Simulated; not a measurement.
# SiO2: a test of stability by relaxation and further scans, part 2 of 3

Aim: for SiO2, break the symmetry and see whether a relaxation comes back and disturb the structure and relax it again.

DFT r2SCAN, scalar-relativistic, plane waves, PAW.

### 5 Relaxing from there

input.yaml reads:

```yaml
crystal:
  lattice:
    - [4.002852777, -0.1281840596, 0.1880970331]
    - [-0.1281840596, 4.2967349256, -0.3183843782]
    - [0.1199365135, -0.2030117734, 2.7141599027]
  atoms:
    - { symbol: Si, position: [0.4984162269, 0.5026224353, 0.5022784719] }
    - { symbol: Si, position: [-0.0014491758, -0.0062949705, 0.0028238388] }
    - { symbol: O, position: [0.6963589879, 0.6964962132, -0.0031076027] }
    - { symbol: O, position: [0.192385545, 0.8041988004, 0.5025996802] }
    - { symbol: O, position: [0.3068869956, 0.3067063583, -0.0036234665] }
    - { symbol: O, position: [0.8074014203, 0.1962711633, 0.4990290784] }
basis:
  ecutwfc: 500
kpoints:
  mp_grid: { grid: [6, 6, 8] }
hamiltonian:
  xc: r2scan
scf:
  occupations: { method: gaussian, width: 0.05 }
output:
  forces: true
  stress: true
  eigenvalues: true
relax:
  adjacent_minimum: "off"
  f_tol: 0.01
  max_steps: 80
  cell: { stress_tol: 0.1 }
```

Launch:

```sh
dft run input.yaml --threads 1 --pin off --max-ram 2560MiB --backend cpu --events-out ev --progress --plain --runs-dir out
```

The log of the run:

```text
Warning: RAYON_NUM_THREADS=1 ignored (pool sized by the plan → 1); use --threads N
Engine: dft, x86_64-unknown-linux-gnu
Pseudopotentials: kind: paw
Pseudopotential: Si, paw, valence charge 4, recommended cutoff 500 eV (meta_gga), Si.paw
Pseudopotential: O, paw, valence charge 6, recommended cutoff 500 eV (meta_gga), O.paw
Functional definition: r2SCAN
  parameter k0 = 0.174
  parameter k1 = 0.065
  parameter a1 = 4.9479
  exchange = r2scan_x(k0 = k0, k1 = k1, a1 = a1)
  correlation = r2scan_c
Crystal: 6 atoms, lattice volume = 46.291 Å³
Basis set: ecut = 500 eV, 1155 PW (Γ), exchange–correlation on 120×128×80 points (64 copies of the dense FFT grid, shifted against one another)
Bands: 22, of which v1, the nominal top of the filled ones, is band 16 counted from 1 (15 counted from 0)
Symmetry: 1 space group operations
Space group: P1 (ITA 1), of the structure as read, at distance tolerance 3.6e-5 Å
k-points: 148 of 288 (time reversal used)
Non-local potential: Si, projectors of the file, l = 0: 2, l = 1: 2, l = 2: 2
Non-local potential: O, projectors of the file, l = 0: 2, l = 1: 2, l = 2: 1
PAW form: soft (Blöchl's): semilocal exchange-correlation on the pseudo side does not see the compensation charge
PAW frozen core: Si, regenerated for the run's functional (the file was generated under x = pbe(κ = 0.804, μ = 0.2195149727645171), c = pbe(β = 0.06672455060314922))
PAW frozen core: O, regenerated for the run's functional (the file was generated under x = pbe(κ = 0.804, μ = 0.2195149727645171), c = pbe(β = 0.06672455060314922))
PAW one-centre angular grid: Si, 302 points (default); XC on 160 Gauss nodes
PAW one-centre angular grid: O, 302 points (default); XC on 160 Gauss nodes
Initial density: superposition of atomic densities (neutral atoms: chi_scale 0, normalization atom), corrected by the library's trained network
Initial wavefunctions: pseudopotential atomic-orbital guess
Functional: x = r2scan, c = r2scan; τ floored in thin density (d = 2e-4 eV/Å³)
SCF iter   1: F=—  HF=-3557.612241 eV  |F-HF|=—  |Δ(HF+E_count)|=         —  Δρ=1.23e-2  dr2=6.45e-2  dr2_τ=5.64e-1  ethr=1.77e-3  ⟨swp⟩=6.2  Hψ=18453  notcnv=0  defer=4
preconditioner: auto → none  [insulator: Δε(μ)=5.543 eV  Ē_g=19.752 eV  σ=0.050 eV  W_gap=1.00  n_scr=10 (ndim 8)  ℏωp=30.9 eV  f_vac=0.000  D(μ)=0.00/eV (n_scr^D=0)  ε∞_Penn≈3.4]
SCF iter   2: F=—  HF=-3557.906688 eV  |F-HF|=—  |Δ(HF+E_count)|=   2.94e-1  Δρ=6.56e-3  dr2=7.58e-3  dr2_τ=1.70e-3  ethr=2.02e-4  ⟨swp⟩=3.0  Hψ=8005  notcnv=0  defer=254
SCF iter   3: F=—  HF=-3557.907465 eV  |F-HF|=—  |Δ(HF+E_count)|=   7.77e-4  Δρ=2.19e-3  dr2=9.55e-4  dr2_τ=1.57e-4  ethr=2.37e-5  ⟨swp⟩=3.0  Hψ=5769  notcnv=0  defer=254
SCF iter   4: F=—  HF=-3557.907563 eV  |F-HF|=—  |Δ(HF+E_count)|=   9.81e-5  Δρ=9.42e-4  dr2=3.06e-4  dr2_τ=4.89e-5  ethr=2.98e-6  ⟨swp⟩=2.0  Hψ=4906  notcnv=0  defer=254
SCF iter   5: F=—  HF=-3557.907480 eV  |F-HF|=—  |Δ(HF+E_count)|=   8.35e-5  Δρ=1.70e-4  dr2=6.11e-6  dr2_τ=7.85e-7  ethr=9.57e-7  ⟨swp⟩=2.3  Hψ=4815  notcnv=0  defer=254
SCF iter   6: F=—  HF=-3557.907481 eV  |F-HF|=—  |Δ(HF+E_count)|=   1.75e-6  Δρ=5.76e-5  dr2=1.22e-6  dr2_τ=9.74e-8  ethr=1.91e-8  ⟨swp⟩=2.0  Hψ=5033  notcnv=0  defer=254
SCF iter   7: F=-3557.907481 eV  HF=-3557.907481 eV  |F-HF|=9.00e-9  |Δ(HF+E_count)|=   5.82e-8  Δρ=1.61e-5  dr2=7.10e-8  dr2_τ=6.84e-9  ethr=3.13e-10  ⟨swp⟩=9.1  Hψ=17102  notcnv=0
SCF 1 converged in 7 iterations: F = -3557.907481 eV  dr2 = 7.10e-8
relax step   1: F+E_penalty+E_count = -3557.90748142 eV  Δ(F+E_penalty+E_count) = +0.000e0 eV  max|allowed force component| = 1.214e0 eV/Å  Δτ_max = 0.0000 Å  P = +11.652 GPa  Ω = 46.291 Å³  (7 SCF iters, dr2 threshold 1.00e-7 eV, accepted)
Crystal: 6 atoms, lattice volume = 47.020 Å³
Basis set: ecut = 500 eV, 1187 PW (Γ), exchange–correlation on 120×128×80 points (64 copies of the dense FFT grid, shifted against one another)
Initial density: handed on by an earlier stage of this run
Initial wavefunctions: those handed on with the density
iter 1 solved again at ethr=1.61e-4 eV; its pass at ethr=3.10e-3 eV (dr2=5.14e-2 eV) is discarded
SCF iter   1: F=—  HF=-3558.787411 eV  |F-HF|=—  |Δ(HF+E_count)|=         —  Δρ=1.55e-2  dr2=5.19e-2  dr2_τ=3.30e-1  ethr=1.61e-4  ⟨swp⟩=1.1  Hψ=21648  notcnv=0
preconditioner: auto → none  [insulator: Δε(μ)=6.002 eV  Ē_g=19.797 eV  σ=0.050 eV  W_gap=1.00  n_scr=10 (ndim 8)  ℏωp=30.6 eV  f_vac=0.000  D(μ)=0.00/eV (n_scr^D=0)  ε∞_Penn≈3.4]
SCF iter   2: F=—  HF=-3558.851994 eV  |F-HF|=—  |Δ(HF+E_count)|=   6.46e-2  Δρ=7.28e-3  dr2=8.33e-3  dr2_τ=6.16e-4  ethr=1.61e-4  ⟨swp⟩=2.2  Hψ=6023  notcnv=0
SCF iter   3: F=—  HF=-3558.852808 eV  |F-HF|=—  |Δ(HF+E_count)|=   8.14e-4  Δρ=1.74e-3  dr2=7.28e-4  dr2_τ=1.53e-4  ethr=2.60e-5  ⟨swp⟩=2.4  Hψ=5687  notcnv=0
SCF iter   4: F=—  HF=-3558.852826 eV  |F-HF|=—  |Δ(HF+E_count)|=   1.83e-5  Δρ=4.94e-4  dr2=4.21e-5  dr2_τ=6.91e-6  ethr=2.27e-6  ⟨swp⟩=2.0  Hψ=5148  notcnv=0
SCF iter   5: F=—  HF=-3558.852847 eV  |F-HF|=—  |Δ(HF+E_count)|=   2.11e-5  Δρ=1.84e-4  dr2=8.49e-6  dr2_τ=1.37e-6  ethr=1.32e-7  ⟨swp⟩=2.0  Hψ=5091  notcnv=0
SCF iter   6: F=—  HF=-3558.852848 eV  |F-HF|=—  |Δ(HF+E_count)|=   6.41e-7  Δρ=5.71e-5  dr2=9.20e-7  dr2_τ=1.81e-7  ethr=2.65e-8  ⟨swp⟩=2.0  Hψ=5028  notcnv=0
SCF iter   7: F=-3558.852848 eV  HF=-3558.852848 eV  |F-HF|=1.35e-8  |Δ(HF+E_count)|=   5.77e-8  Δρ=1.34e-5  dr2=3.25e-8  dr2_τ=5.10e-9  ethr=1.87e-9  ⟨swp⟩=6.0  Hψ=14566  notcnv=0
SCF 2 converged in 7 iterations: F = -3558.852848 eV  dr2 = 3.25e-8
relax step   2: F+E_penalty+E_count = -3558.85284780 eV  Δ(F+E_penalty+E_count) = -9.454e-1 eV  max|allowed force component| = 1.375e0 eV/Å  Δτ_max = 0.0548 Å  P = +2.204 GPa  Ω = 47.020 Å³  energy of the carried Pulay correction = -5.974e-4 eV  (7 SCF iters, dr2 threshold 6.00e-7 eV, accepted)
Crystal: 6 atoms, lattice volume = 46.407 Å³
Basis set: ecut = 500 eV, 1165 PW (Γ), exchange–correlation on 120×128×80 points (64 copies of the dense FFT grid, shifted against one another)
iter 1 solved again at ethr=1.70e-4 eV; its pass at ethr=3.10e-3 eV (dr2=5.45e-2 eV) is discarded
SCF iter   1: F=—  HF=-3559.271691 eV  |F-HF|=—  |Δ(HF+E_count)|=         —  Δρ=1.28e-2  dr2=5.57e-2  dr2_τ=1.38e-1  ethr=1.70e-4  ⟨swp⟩=1.1  Hψ=21209  notcnv=0
preconditioner: auto → none  [insulator: Δε(μ)=6.558 eV  Ē_g=20.199 eV  σ=0.050 eV  W_gap=1.00  n_scr=10 (ndim 8)  ℏωp=30.8 eV  f_vac=0.000  D(μ)=0.00/eV (n_scr^D=0)  ε∞_Penn≈3.3]
SCF iter   2: F=—  HF=-3559.272893 eV  |F-HF|=—  |Δ(HF+E_count)|=   1.20e-3  Δρ=6.07e-3  dr2=8.40e-3  dr2_τ=5.70e-4  ethr=1.70e-4  ⟨swp⟩=3.2  Hψ=6280  notcnv=0
SCF iter   3: F=—  HF=-3559.272441 eV  |F-HF|=—  |Δ(HF+E_count)|=   4.52e-4  Δρ=1.88e-3  dr2=1.12e-3  dr2_τ=1.21e-4  ethr=2.62e-5  ⟨swp⟩=2.3  Hψ=5756  notcnv=0  defer=1
SCF iter   4: F=—  HF=-3559.272418 eV  |F-HF|=—  |Δ(HF+E_count)|=   2.36e-5  Δρ=4.82e-4  dr2=5.43e-5  dr2_τ=9.80e-6  ethr=3.50e-6  ⟨swp⟩=2.2  Hψ=4945  notcnv=0  defer=1
SCF iter   5: F=—  HF=-3559.272425 eV  |F-HF|=—  |Δ(HF+E_count)|=   7.89e-6  Δρ=2.10e-4  dr2=9.14e-6  dr2_τ=1.65e-6  ethr=1.70e-7  ⟨swp⟩=2.1  Hψ=5079  notcnv=0  defer=1
SCF iter   6: F=-3559.272427 eV  HF=-3559.272427 eV  |F-HF|=4.08e-7  |Δ(HF+E_count)|=   1.17e-6  Δρ=6.18e-5  dr2=5.36e-7  dr2_τ=8.82e-8  ethr=1.87e-9  ⟨swp⟩=4.9  Hψ=17342  notcnv=0
SCF 3 converged in 6 iterations: F = -3559.272427 eV  dr2 = 5.36e-7
relax step   3: F+E_penalty+E_count = -3559.27242707 eV  Δ(F+E_penalty+E_count) = -4.196e-1 eV  max|allowed force component| = 9.896e-1 eV/Å  Δτ_max = 0.0204 Å  P = +2.601 GPa  Ω = 46.407 Å³  energy of the carried Pulay correction = -9.574e-5 eV  (6 SCF iters, dr2 threshold 6.00e-7 eV, accepted)
Crystal: 6 atoms, lattice volume = 46.731 Å³
Basis set: ecut = 500 eV, 1177 PW (Γ), exchange–correlation on 120×128×80 points (64 copies of the dense FFT grid, shifted against one another)
iter 1 solved again at ethr=1.02e-4 eV; its pass at ethr=3.10e-3 eV (dr2=3.28e-2 eV) is discarded
SCF iter   1: F=—  HF=-3559.335416 eV  |F-HF|=—  |Δ(HF+E_count)|=         —  Δρ=1.02e-2  dr2=3.31e-2  dr2_τ=2.42e-1  ethr=1.02e-4  ⟨swp⟩=1.1  Hψ=20047  notcnv=0
preconditioner: auto → none  [insulator: Δε(μ)=6.492 eV  Ē_g=20.116 eV  σ=0.050 eV  W_gap=1.00  n_scr=10 (ndim 8)  ℏωp=30.7 eV  f_vac=0.000  D(μ)=0.00/eV (n_scr^D=0)  ε∞_Penn≈3.3]
SCF iter   2: F=—  HF=-3559.337726 eV  |F-HF|=—  |Δ(HF+E_count)|=   2.31e-3  Δρ=4.34e-3  dr2=4.71e-3  dr2_τ=4.11e-4  ethr=1.02e-4  ⟨swp⟩=2.6  Hψ=5938  notcnv=0
SCF iter   3: F=—  HF=-3559.337138 eV  |F-HF|=—  |Δ(HF+E_count)|=   5.88e-4  Δρ=1.19e-3  dr2=3.35e-4  dr2_τ=5.05e-5  ethr=1.47e-5  ⟨swp⟩=2.1  Hψ=5083  notcnv=0
SCF iter   4: F=—  HF=-3559.337111 eV  |F-HF|=—  |Δ(HF+E_count)|=   2.73e-5  Δρ=5.35e-4  dr2=6.11e-5  dr2_τ=9.14e-6  ethr=1.05e-6  ⟨swp⟩=2.0  Hψ=5132  notcnv=0
SCF iter   5: F=—  HF=-3559.337110 eV  |F-HF|=—  |Δ(HF+E_count)|=   1.10e-6  Δρ=1.90e-4  dr2=7.84e-6  dr2_τ=9.47e-7  ethr=1.91e-7  ⟨swp⟩=2.4  Hψ=4839  notcnv=0
SCF iter   6: F=-3559.337109 eV  HF=-3559.337109 eV  |F-HF|=5.30e-8  |Δ(HF+E_count)|=   4.39e-7  Δρ=3.77e-5  dr2=3.51e-7  dr2_τ=5.75e-8  ethr=1.87e-9  ⟨swp⟩=4.5  Hψ=16625  notcnv=0
SCF 4 converged in 6 iterations: F = -3559.337109 eV  dr2 = 3.51e-7
relax step   4: F+E_penalty+E_count = -3559.33710928 eV  Δ(F+E_penalty+E_count) = -6.468e-2 eV  max|allowed force component| = 2.706e-2 eV/Å  Δτ_max = 0.0481 Å  P = -0.080 GPa  Ω = 46.731 Å³  energy of the carried Pulay correction = -3.621e-4 eV  (6 SCF iters, dr2 threshold 6.00e-7 eV, accepted)
Crystal: 6 atoms, lattice volume = 46.746 Å³
iter 1 solved again at ethr=1.44e-7 eV; its pass at ethr=3.10e-3 eV (dr2=4.61e-5 eV) is discarded
SCF iter   1: F=—  HF=-3559.337235 eV  |F-HF|=—  |Δ(HF+E_count)|=         —  Δρ=3.97e-4  dr2=5.02e-5  dr2_τ=3.06e-4  ethr=1.44e-7  ⟨swp⟩=2.2  Hψ=17003  notcnv=0
preconditioner: auto → none  [insulator: Δε(μ)=6.508 eV  Ē_g=20.132 eV  σ=0.050 eV  W_gap=1.00  n_scr=10 (ndim 8)  ℏωp=30.7 eV  f_vac=0.000  D(μ)=0.00/eV (n_scr^D=0)  ε∞_Penn≈3.3]
SCF iter   2: F=—  HF=-3559.337234 eV  |F-HF|=—  |Δ(HF+E_count)|=   1.13e-6  Δρ=1.74e-4  dr2=6.69e-6  dr2_τ=6.64e-7  ethr=1.44e-7  ⟨swp⟩=2.7  Hψ=5673  notcnv=0
SCF iter   3: F=-3559.337234 eV  HF=-3559.337234 eV  |F-HF|=4.26e-8  |Δ(HF+E_count)|=   5.49e-7  Δρ=4.11e-5  dr2=3.00e-7  dr2_τ=5.05e-8  ethr=1.34e-9  ⟨swp⟩=4.6  Hψ=16448  notcnv=0
SCF 5 converged in 3 iterations: F = -3559.337234 eV  dr2 = 3.00e-7
relax step   5: F+E_penalty+E_count = -3559.33723358 eV  Δ(F+E_penalty+E_count) = -1.243e-4 eV  max|allowed force component| = 2.676e-3 eV/Å  Δτ_max = 0.0012 Å  P = -0.053 GPa  Ω = 46.746 Å³  energy of the carried Pulay correction = -3.740e-4 eV  (3 SCF iters, dr2 threshold 4.30e-7 eV, accepted)
Crystal: 6 atoms, lattice volume = 46.744 Å³
iter 1 solved again at ethr=1.38e-8 eV; its pass at ethr=3.10e-3 eV (dr2=4.42e-6 eV) is discarded
SCF iter   1: F=—  HF=-3559.337250 eV  |F-HF|=—  |Δ(HF+E_count)|=         —  Δρ=1.29e-4  dr2=4.92e-6  dr2_τ=1.29e-5  ethr=1.38e-8  ⟨swp⟩=2.9  Hψ=17673  notcnv=0
preconditioner: auto → none  [insulator: Δε(μ)=6.513 eV  Ē_g=20.135 eV  σ=0.050 eV  W_gap=1.00  n_scr=10 (ndim 8)  ℏωp=30.7 eV  f_vac=0.000  D(μ)=0.00/eV (n_scr^D=0)  ε∞_Penn≈3.3]
SCF iter   2: F=—  HF=-3559.337250 eV  |F-HF|=—  |Δ(HF+E_count)|=   1.13e-7  Δρ=6.20e-5  dr2=8.50e-7  dr2_τ=7.50e-8  ethr=1.38e-8  ⟨swp⟩=2.0  Hψ=5509  notcnv=0
SCF iter   3: F=-3559.337250 eV  HF=-3559.337250 eV  |F-HF|=7.69e-9  |Δ(HF+E_count)|=   1.56e-8  Δρ=1.12e-5  dr2=2.86e-8  dr2_τ=3.66e-9  ethr=3.59e-10  ⟨swp⟩=3.4  Hψ=14205  notcnv=0
SCF 6 converged in 3 iterations: F = -3559.337250 eV  dr2 = 2.86e-8
relax step   6: F+E_penalty+E_count = -3559.33724953 eV  Δ(F+E_penalty+E_count) = -1.595e-5 eV  max|allowed force component| = 1.045e-3 eV/Å  Δτ_max = 0.0002 Å  P = +0.001 GPa  Ω = 46.744 Å³  energy of the carried Pulay correction = -3.726e-4 eV  (3 SCF iters, dr2 threshold 1.15e-7 eV, accepted)
Basis set: ecut = 500 eV, 1177 PW (Γ), exchange–correlation on 128×128×80 points (64 copies of the dense FFT grid, shifted against one another)
Initial wavefunctions: pseudopotential atomic-orbital guess (no wavefunctions were taken with the density)
iter 1 solved again at ethr=1.56e-7 eV; its pass at ethr=3.10e-3 eV (dr2=4.98e-5 eV) is discarded
SCF iter   1: F=—  HF=-3559.336705 eV  |F-HF|=—  |Δ(HF+E_count)|=         —  Δρ=6.10e-4  dr2=9.15e-6  dr2_τ=4.65e-5  ethr=1.56e-7  ⟨swp⟩=3.0  Hψ=27099  notcnv=0
SCF iter   2: F=—  HF=-3559.336957 eV  |F-HF|=—  |Δ(HF+E_count)|=   2.52e-4  Δρ=3.03e-4  dr2=2.21e-6  dr2_τ=1.88e-5  ethr=2.86e-8  ⟨swp⟩=2.1  Hψ=5639  notcnv=0
SCF iter   3: F=—  HF=-3559.337031 eV  |F-HF|=—  |Δ(HF+E_count)|=   7.37e-5  Δρ=1.95e-5  dr2=1.19e-7  dr2_τ=2.88e-8  ethr=6.91e-9  ⟨swp⟩=2.0  Hψ=5624  notcnv=0
SCF iter   4: F=—  HF=-3559.337031 eV  |F-HF|=—  |Δ(HF+E_count)|=   1.37e-8  Δρ=5.97e-6  dr2=3.85e-9  dr2_τ=4.18e-9  ethr=3.72e-10  ⟨swp⟩=2.0  Hψ=5032  notcnv=0
SCF iter   5: F=—  HF=-3559.337031 eV  |F-HF|=—  |Δ(HF+E_count)|=   1.69e-8  Δρ=2.08e-6  dr2=9.81e-10  dr2_τ=2.55e-10  ethr=1.20e-11  ⟨swp⟩=2.0  Hψ=5624  notcnv=0
SCF iter   6: F=-3559.337031 eV  HF=-3559.337031 eV  |F-HF|=1.68e-11  |Δ(HF+E_count)|=  3.60e-10  Δρ=5.07e-7  dr2=5.56e-11  dr2_τ=2.11e-11  ethr=1.00e-12  ⟨swp⟩=3.2  Hψ=14124  notcnv=0
SCF 7 converged in 6 iterations: F = -3559.337031 eV  dr2 = 5.56e-11
relax step   7: F+E_penalty+E_count = -3559.33703065 eV  Δ(F+E_penalty+E_count) = +2.189e-4 eV  max|allowed force component| = 1.003e-3 eV/Å  Δτ_max = 0.0000 Å  P = +0.016 GPa  Ω = 46.744 Å³  stress off target by 4.44e-2 GPa  SCF on the basis re-selected at this cell (its energy is not comparable with the rows above)  (6 SCF iters)
basis re-selected at this cell: Δ(F+E_penalty+E_count) = +2.189e-4 eV, ΔP = +0.015 GPa vs the last step (what re-selecting the basis moved, of the pressure what is left beyond the Pulay correction that the steps carried, after the strain that the cell walked since its last selection, with what the two solves' SCF thresholds leave and, on support functions, any second-order correction that the steps lacked; it is no measure of the basis error at this ecutwfc). The dense FFT grid was sized anew with the basis: this SCF ran on 32×32×20 points, the steps before it on 30×32×20, so part of this shift can come from that change (see relax.cell in the input reference). This SCF's stress stands 4.44e-2 GPa from its target on what of the cell is left free (relax.cell.stress_tol is 1.00e-1 GPa) and its largest allowed force component is 1.00e-3 eV/Å (relax.f_tol is 1.00e-2 eV/Å): within both
SCF converged after 6 iterations
Free energy (F): -3559.337031 eV
Harris-Foulkes:  -3559.337031 eV  (|F-HF|=1.68e-11)
Internal energy: -3559.337031 eV  (E = F + TS)
E sigma→0 (E₀):  -3559.337031 eV
Fermi energy:    13.374691 eV
--- Per-component energies (eV) ---
  E_band       = 42.596721
  E_kinetic    = 820.134121
  E_local      = -1224.571877  (includes V_loc(G=0)·N_el)
  E_nonlocal   = 231.725685
  E_hartree    = 437.769632
  E_xc         = -404.029146
  E_vxc        = -533.689408  (∫ρ·V_xc dr)
  E_paw        = -1683.069857  (= ΣΔE_a)
  E_vpaw       = -158.449909  (= ΣTr[D̂ρ^β])
  E_aug_tail   = 0.004653  (compensation charges beyond the density's cutoff)
  E_vtau       = 31.904248  (kinetic-family band-sum trace: ∫τ·v_τ [+ j·A + Jᵃ·Aᵃ] dr)
  E_ewald      = -1737.019612
  E_core_change = -0.280630  (= ΣΔE_core)
  E_smearing   = -0.000000  (= −TS)
  E_closure    = -0.000000  (closes the sum)
  Σ components = -3559.337031   (vs F -3559.337031, Δ=0.00e0)
--- Forces (eV/Å), atoms counted from 1 ---
  atom   1  Si    -0.00008752    -0.00011423    -0.00009083
  atom   2  Si    -0.00009787    -0.00010839    -0.00009792
  atom   3  O     -0.00099534    -0.00088953    -0.00024248
  atom   4  O     -0.00012906     0.00030953     0.00093381
  atom   5  O      0.00100343     0.00093711     0.00032985
  atom   6  O      0.00030628    -0.00013449    -0.00083240
  max |Σ_I F_I| component: 6.95e-8 eV/Å
--- Stress (GPa, compression-positive) ---
        0.023827      -0.010707      -0.017262
       -0.010706      -0.001794       0.000938
       -0.017263       0.000939       0.027438
  P = ⅓ Tr σ = 0.0165 GPa (0.165 kbar)
--- Band table (eV; the first three rows and the last of 148) ---
  k-point 0: bands = ["-13.3908", "-9.8168", "-9.8161", "-9.5520", "-0.8993", "3.6385", "3.6392", "3.8116", "4.6832", "4.9642", "6.9605", "6.9612", "7.6182", "9.2389", "9.2397", "10.1183", "16.6311", "17.7868", "19.6243", "19.6255", "22.2025", "22.9658"]
  k-point 1: bands = ["-13.1827", "-9.7137", "-9.7130", "-9.5368", "-0.8094", "3.8158", "3.8165", "4.0425", "4.1310", "4.6684", "6.2753", "6.2760", "6.8935", "9.0827", "9.0834", "9.9252", "17.3767", "18.9025", "20.5424", "20.5436", "21.5092", "23.7745"]
  k-point 2: bands = ["-12.5873", "-9.5926", "-9.4496", "-9.4490", "-0.6011", "3.2775", "3.5769", "4.3076", "4.3083", "4.7134", "4.8750", "4.8757", "5.6788", "8.5952", "8.5959", "9.3163", "18.5980", "21.0521", "21.3197", "22.5013", "22.5027", "24.9253"]
  k-point 147: bands = ["-10.4086", "-10.4079", "-9.2506", "-9.2502", "-0.7245", "-0.7243", "1.8830", "1.8832", "5.5353", "5.5353", "5.6182", "5.6184", "8.3413", "8.3414", "8.5162", "8.5166", "18.3048", "18.3050", "22.1443", "22.1447", "22.9359", "22.9362"]
--- Relaxed structure (6 steps of the walk, 6 accepted, 1 SCFs on fresh bases) ---
  F+E_penalty+E_count = -3559.33703065 eV   max|allowed force component| = 1.003e-3 eV/Å   (the final SCF, on the basis selected at the relaxed cell)
  cell:  # Å, volume = 46.7443 Å³
    - [4.184913761235016, 6.308315992220766e-5, 0.00015482968751112658]
    - [7.062371766991711e-5, 4.1853568140353135, -2.2051252481669614e-5]
    - [8.606528243218503e-5, -5.831659597332894e-6, 2.6687615922078765]
  atoms:
    - { symbol: Si, position: [0.5000009871913588, 0.5000013353269547, 0.5000009708845036] }
    - { symbol: Si, position: [1.4198675486601717e-6, 1.615796619209624e-6, 1.0305931281923502e-6] }
    - { symbol: O, position: [0.693928516646637, 0.693883100866522, 2.0179756011592235e-6] }
    - { symbol: O, position: [0.19392399326058707, 0.8061175361421432, 0.4999795557926001] }
    - { symbol: O, position: [0.3060717033270376, 0.3061165553142986, -2.94776063849402e-6] }
    - { symbol: O, position: [0.8060733796068308, 0.19387985655346246, 0.5000193726148052] }
```

It took 7.2 min on 1 thread of Intel Xeon at 2.50GHz (Skylake/Cascade Lake), shared host; peak memory 0.57 GiB.

The steps of the relaxation:

| step | energy from step 1 (eV/cell) | largest force component (eV/Å) | pressure (GPa) | volume (Å³) |
| --- | --- | --- | --- | --- |
| 1 | 0.0000 | 1.2144 | 11.65 | 46.29 |
| 2 | -0.9454 | 1.3751 | 2.20 | 47.02 |
| 3 | -1.3649 | 0.9896 | 2.60 | 46.41 |
| 4 | -1.4296 | 0.0271 | -0.08 | 46.73 |
| 5 | -1.4298 | 0.0027 | -0.05 | 46.75 |
| 6 | -1.4298 | 0.0010 | 0.00 | 46.74 |
| 7 | -1.4295 | 0.0010 | 0.02 | 46.74 |

Step 1 is the start. Step 7 repeats the geometry before it on a plane-wave basis chosen anew for that cell, so its energy need not be comparable with the rows above.

|  | before | after | change |
| --- | --- | --- | --- |
| a (Å) | 4.009 | 4.185 | +4.4 % |
| b (Å) | 4.310 | 4.185 | -2.9 % |
| c (Å) | 2.724 | 2.669 | -2.0 % |
| α (°) | 98.58 | 90.00 | -8.7 % |
| β (°) | 84.66 | 90.00 | +6.3 % |
| γ (°) | 93.73 | 90.00 | -4.0 % |
| volume (Å³/atom) | 7.72 | 7.79 | +1.0 % |
| shortest distance (Å) | 1.638 | 1.760 | +7.5 % |
| space group (0.01 Å) | P1 | P4_2/mnm | changed |

### 6 The disturbance

Cell sheared at random, sigma 0.1, atoms nudged by 0.01 Å. Displacements in the unstrained cell, with the mean shift removed:

```
atom  ux (Å)  uy (Å)  uz (Å)
 Si1   0.000  -0.002   0.001
 Si2   0.001   0.001  -0.001
  O3  -0.007  -0.021   0.001
  O4  -0.001   0.002   0.004
  O5   0.009   0.017  -0.008
  O6  -0.002   0.003   0.003
```

Strain (xx, yy, zz, yz, xz, xy; engineering shear): (0.0175, 0.0383, -0.0557, -0.0905, -0.2736, -0.0033).

[end of part 2 of 3]
